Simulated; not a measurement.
# BP: response to strain

BP is deformed so: equal xy, yz and zx engineering shear strains of +3 %. What stress and forces result, by LAPW, PAW and all-electron datasets made for the crystal?

Method: DFT PBE, scalar-relativistic.

### Step 1. Starting point

The structure is cubic, space group F-43m (No. 216). Conventional cell: a = 4.538 Å, b = 4.538 Å, c = 4.538 Å, α = 90.00°, β = 90.00°, γ = 90.00°. B (site symmetry -43m) is surrounded by 4 P at 1.97 Å. P (site symmetry -43m) is surrounded by 4 B at 1.97 Å.

Coordinates:

```xyz
2
Lattice="0.0000 2.2690 2.2690 2.2690 0.0000 2.2690 2.2690 2.2690 0.0000" Properties=species:S:1:pos:R:3 pbc="T T T"
B     0.0000    0.0000    0.0000
P     3.4035    3.4035    3.4035
```

Atoms are numbered in the order of the input: B1, P2.

### Step 2. The deformed structure

Space group F-43m before, R3m after.

### Step 3. LAPW, all electrons

File input.yaml:

```yaml
crystal:
  lattice:
    - [0.06807, 2.303035, 2.303035]
    - [2.303035, 0.06807, 2.303035]
    - [2.303035, 2.303035, 0.06807]
  atoms:
    - { symbol: B, position: [0.0, 0.0, 0.0] }
    - { symbol: P, position: [0.75, 0.75, 0.75] }
kpoints:
  mp_grid: { grid: [15, 15, 15] }
  band_path:
    path:
      - [0.0, 0.0, 0.0]
      - [-0.5, -0.5, -0.5]
      - [-0.5, -0.2428775097, -0.7571224903]
      - [-0.2428775097, 0.2428775097, -0.5]
      - [0.0, 0.0, -0.5]
      - [0.0, 0.0, 0.0]
      - [0.0, 0.3714387548, -0.3714387548]
      - [-0.3714387548, 0.0, -0.6285612452]
      - [-0.5, 0.0, -0.5]
    npoints: 5
scf:
  occupations: { method: fermi_dirac, width: 0.05 }
hamiltonian:
  xc: pbe
  pseudopotentials: { kind: all_electron, lapw: { basis_error: 0.001 } }
output:
  forces: true
  stress: true
  eigenvalues: true
```

Command:

```
$ dft run input.yaml --threads 1 --pin off --max-ram 3072MiB --backend cpu --events-out ev --progress --plain --runs-dir out
```

### Step 4. PAW with frozen cores

File input.yaml:

```yaml
crystal:
  lattice:
    - [0.06807, 2.303035, 2.303035]
    - [2.303035, 0.06807, 2.303035]
    - [2.303035, 2.303035, 0.06807]
  atoms:
    - { symbol: B, position: [0.0, 0.0, 0.0] }
    - { symbol: P, position: [0.75, 0.75, 0.75] }
kpoints:
  mp_grid: { grid: [15, 15, 15] }
scf:
  occupations: { method: fermi_dirac, width: 0.05 }
hamiltonian:
  xc: pbe
  pseudopotentials: { kind: paw }
output:
  forces: true
  stress: true
  eigenvalues: true
  efg: { contact_densities: true }
  write_density: true
  write_potential: true
  elf: true
  volumetric_format: npy
```

### Step 5. Datasets made for this crystal

Changes to input.yaml since step 4:

```diff
@@ -14,3 +14,3 @@
   xc: pbe
-  pseudopotentials: { kind: paw }
+  pseudopotentials: { kind: all_electron, datasets: crystal }
 output:
@@ -20,5 +20 @@
   efg: { contact_densities: true }
-  write_density: true
-  write_potential: true
-  elf: true
-  volumetric_format: npy
```

(Steps that only read results are left out.)

Q: Predict the outcome of this session. Wanted: pressure; largest shear or deviatoric stress.

As calculated:

```
                                 quantity                                           value
                                 pressure  LAPW 1.65, PAW 1.69, crystal datasets 1.64 GPa
largest shear or deviatoric stress (LAPW)                                        5.90 GPa
```

**Reading.** The largest part of the stress beyond the pressure is 5.90 GPa in size; the atoms are carried along and not relaxed. No run of the undeformed cell stands beside it, so the pressure holds what the given cell had before the change. PAW: stress within 0.04 GPa of LAPW, forces within 1 meV/Å. Crystal datasets: stress within 0.01 GPa of LAPW, forces within 1 meV/Å.

Timing: 3 timed runs behind this (inputs of 2 atoms) took 9.5 to 35 s of wall time each, on one thread of Intel Xeon Platinum 8375C (Ice Lake). The hosts were shared, and the program was a development build.
